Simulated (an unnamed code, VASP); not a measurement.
Given: the input of a run of the unnamed code on MnO.

File input.yaml:

```yaml
crystal:
  lattice:
    - [0.0, 2.2239077028, 2.2239077028]
    - [2.2239077028, 0.0, 2.2239077028]
    - [2.2239077028, 2.2239077028, 0.0]
  atoms:
    - { symbol: Mn, position: [0.0, 0.0, 0.0], spin: -4.2 }
    - { symbol: O, position: [0.5, 0.5, 0.5] }
hamiltonian:
  xc: pbe
  pseudopotentials: { kind: paw }
magnetization:
  spin_polarized: true
kpoints:
  mp_grid: { grid: [10, 10, 10] }
scf:
  occupations: { method: fermi_dirac, width: 0.05 }
output:
  forces: true
  stress: true
  eigenvalues: true
```

Potentials or basis: unnamed-code PAW.

Launch:

```bash
$ dft run input.yaml --threads 2 --pin off --max-ram 5632MiB --backend cpu --events-out ev --progress --plain --runs-dir out
```

**Question.** Translate it to VASP 6.6.1. Potentials there: VASP PAW PBE potentials, release 64 (Mn_pv, O).

**Answer.** As run (the cutoff follows the program's own potentials):

File INCAR:

```
  PREC = Accurate
  ENCUT = 520
  EDIFF = 1E-6
  ISMEAR = -1
  SIGMA = 0.05
  LREAL = False
  LASPH = True
  NELM = 150
  ALGO = Normal
  ISIF = 2
  LWAVE = False
  LCHARG = False
  ISPIN = 2
  MAGMOM = -4.2 0
  LORBIT = 11
  LMAXMIX = 4
  GGA = PE
  NBANDS = 20
```

KPOINTS

```
Automatic mesh
0
Gamma
  10 10 10
```

Contents of POSCAR:

```
MnO
1.0
    0.0000000000      2.2239077028      2.2239077028
    2.2239077028      0.0000000000      2.2239077028
    2.2239077028      2.2239077028      0.0000000000
Mn O
1 1
Direct
    0.0000000000      0.0000000000      0.0000000000
    0.5000000000      0.5000000000      0.5000000000
```

Potentials or basis: VASP PAW PBE potentials, release 64 (Mn_pv, O).

The run is started by

```console
$ cat potpaw_PBE.64/Mn_pv/POTCAR potpaw_PBE.64/O/POTCAR > POTCAR
$ mpirun -np 1 vasp_std > vasp.out
```

Both were run:

|  | VASP | unnamed code | unnamed code less VASP |
| --- | --- | --- | --- |
| gap on the k mesh at the Fermi level (eV) | none | none | - |
| pressure (GPa) | 0.2 | 0.1 | -0.18 |
| net moment per atom (μB) | 2.40 | 2.40 | 0.000 |
| size of the moment on the site where the two differ most (μB) | 4.35 | 4.06 | -0.284 |

Site moments also hang on the region over which each program counts them. A gap of «none» marks a metal or a gap that the smearing closes. With one functional, cell and mesh, what is left measures potentials, basis and numerics. The two sets of potentials don't hold the same shells in valence.

Caveats: a cell with one magnetic atom can't hold antiferromagnetic order, which such compounds often take; semilocal functionals often make such compounds metallic where correlation or magnetic order opens a gap, which also shifts bond lengths; the pressure holds a Pulay correction of +0.6 GPa for the finite cutoff (unnamed code).

How long it took:

- unnamed code: 2.5 s of wall time on 2 threads of an Arm Neoverse V1, started by `dft run input.yaml --threads 2 --pin off --max-ram 5632MiB --backend cpu --events-out ev --progress --plain --runs-dir out`.

Each run was timed once on a host shared with other jobs, which can slow it. A time includes anything else that the run computed. The unnamed code was a development build.
